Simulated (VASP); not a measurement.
Here is a VASP 6.6.1 calculation.

INCAR

```
SYSTEM = GaSb
PREC = Accurate
ENCUT = 520
EDIFF = 1E-7
ISMEAR = 0
SIGMA = 0.2
LREAL = .FALSE.
LASPH = .TRUE.
NELM = 100
ALGO = Normal
ISIF = 2
LWAVE = .FALSE.
LCHARG = .TRUE.
GGA = PE
LELF = .TRUE.
LVHAR = .TRUE.
NBANDS = 46
```

KPOINTS

```
regular mesh
0
G
  6 4 4
  0 0 0
```

File POSCAR:

```
GaSb
1.0
    0.0000000000      3.1068719571      3.1068719571
    6.2137439141      3.1068719571     -3.1068719571
   -6.2137439141      3.1068719571     -3.1068719571
Ga Sb
4 4
Direct
    0.0000000000      0.0000000000      1.0000000000
    0.5000000000      0.5000000000      0.0000000000
    0.5000000000      0.0000000000      0.5000000000
    1.0000000000      0.5000000000      0.5000000000
    0.5000000000      0.1250000000      0.8750000000
    1.0000000000      0.6250000000      0.8750000000
    1.0000000000      0.1250000000      0.3750000000
    0.5000000000      0.6250000000      0.3750000000
```

Potentials or basis: VASP PAW PBE potentials, release 64 (Ga_d, Sb).

Launch:

```bash
$ cat potpaw_PBE.64/Ga_d/POTCAR potpaw_PBE.64/Sb/POTCAR > POTCAR
$ mpirun -np 1 vasp_std > vasp.out
```

Q: Predict the pressure.

A: 0.1 GPa.

Q: What does it give for the band gap on the k mesh?

A: Zero (filled and empty bands touch).

Caveat: semilocal functionals underestimate gaps, and a narrow one can read as zero; spin-orbit coupling is left out, which moves the levels of the heavy elements.

**What was measured.**

From a printed reference work, data compilation, for a bulk crystal of GaSb at 4.2 K: band gap 0.811 eV (direct).

A measured gap of GaSb is 0.811 eV (direct; 4.2 K; a printed reference work, data compilation); the calculated 0.00 eV misses it by -0.81 eV. Spin-orbit coupling on Ga, Sb is left out. The value is that of PBE on a finite k mesh, which can miss the band edges, without temperature or zero-point motion. Semilocal functionals fall short of measured gaps as a rule.

The PBE single point behind this (8 atoms in its input) needed 8.3 min of wall time on one MPI rank of Intel Xeon 6975P-C (Granite Rapids). The host was shared with other jobs.
